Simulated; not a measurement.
**Notes on K$_{2}$OsCl$_{4}$O$_{2}$**

```
CELL_PARAMETERS angstrom
-3.49699 3.49699 4.37748
3.49699 -3.49699 4.37748
3.49699 3.49699 -4.37748
ATOMIC_POSITIONS crystal
Os 0.00000 0.00000 0.00000
O 0.21200 0.21200 0.00000
O 0.78800 0.78800 0.00000
K 0.75000 0.25000 0.50000
K 0.25000 0.75000 0.50000
Cl 0.23000 0.23000 0.46000
Cl 0.23000 0.77000 0.00000
Cl 0.77000 0.77000 0.54000
Cl 0.77000 0.23000 0.00000
```

Level: PBE, no spin polarisation; 420 eV; 7×7×7 Γ-centred mesh; fermi-dirac occupations (width 0.1 eV); the program, fixed geometry.

Question: Where is the largest force?

Answer: The largest is on O2 (and as large on other atoms): 3.35 eV/Å, components (0.00, 0.00, -3.35). It makes 0° with the line to a nearest neighbour, Os1 at 1.86 Å, pointing towards it.

Question: Metal or insulator? Give the gap.

Answer: The gap is 0.77 eV, direct at the points sampled. A semilocal functional usually gives too small a gap.

Question: Is the cell too large or too small?

Answer: The pressure is 1.8 GPa (compression positive), so with the atoms held at these fractions the cell would first expand; the forces are large, so a full relaxation may end otherwise. The principal stresses -8.6, 6.9, 6.9 GPa differ, so its shape would change too.

Question: Describe some of the short contacts.

Answer: Os–O at 1.86 Å: least valence density 1.29 e/Å³ and ELF 0.31 there. Cl–Os at 2.27 Å: least valence density 0.77 e/Å³ and ELF 0.40 there. K–Cl at 3.31 Å: least valence density 0.06 e/Å³ and ELF 0.02 there, a closed-shell (ionic or weak) contact. Both are smooth PAW fields, read partly inside the augmentation spheres.

Origin: a database entry at a rescaled volume. Caveats: no spin-orbit coupling, which can shift this gap by tenths of an eV; forces this large suggest misplaced atoms in the database entry; atoms or cell far from equilibrium.

The run behind this (9 atoms in its input) took 1.7 min on one thread (processor not recorded). The program was a development build.
